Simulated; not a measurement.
SiC (Moissanite): the effect of functional

The system is SiC (Moissanite).

```xyz
4
Lattice="3.1363 0.0000 0.0000 -1.5682 2.7161 0.0000 0.0000 0.0000 5.1470" Properties=species:S:1:pos:R:3 pbc="T T T"
Si    1.5682    0.9054    2.5735
Si    0.0000    1.8108    0.0000
C     1.5682    0.9054    4.5551
C     0.0000    1.8108    1.9816
```

The cell isn't the ideal one: volume scaled by 1.06.

Alike in all runs:

| Property | Result |
| --- | --- |
| Program | unnamed code |
| Task | single point |
| Potentials or basis | all-electron LAPW, scalar-relativistic |
| Basis error allowed | 0.002 eV/atom |
| k mesh | 10 × 10 × 5 |
| Occupations | fermi-dirac, width 0.05 eV |
| Spin | no spin polarisation |

One run gave: gap on the mesh 2.39 eV; pressure -15.1 GPa; largest force 0.65 eV/Å. Which functional did it use?
A. PBEsol
B. LDA
C. r2SCAN

B.

```tsv
functional	cutoff	gap on the mesh (eV)	pressure (GPa)	largest force (eV/Å)
LDA	313 eV (chosen from the basis error)	2.39	-15.1	0.65
PBEsol	312 eV (chosen from the basis error)	2.37	-11.3	0.66
r2SCAN	312 eV (chosen from the basis error)	2.89	-11.6	0.68
```

Caveats: an odd mesh through Γ misses points on the zone boundary, where band edges often lie.

Wall times with 4 atoms in the input: PBEsol single point, 3.3 s; LDA single point, 3.4 s; r2SCAN single point, 3.4 s. They ran on 2 threads of AMD EPYC 9R45 (Zen 5). The times give a sense of scale, and aren't a controlled comparison. The hosts were shared, so the times are rough. The program was a development build.
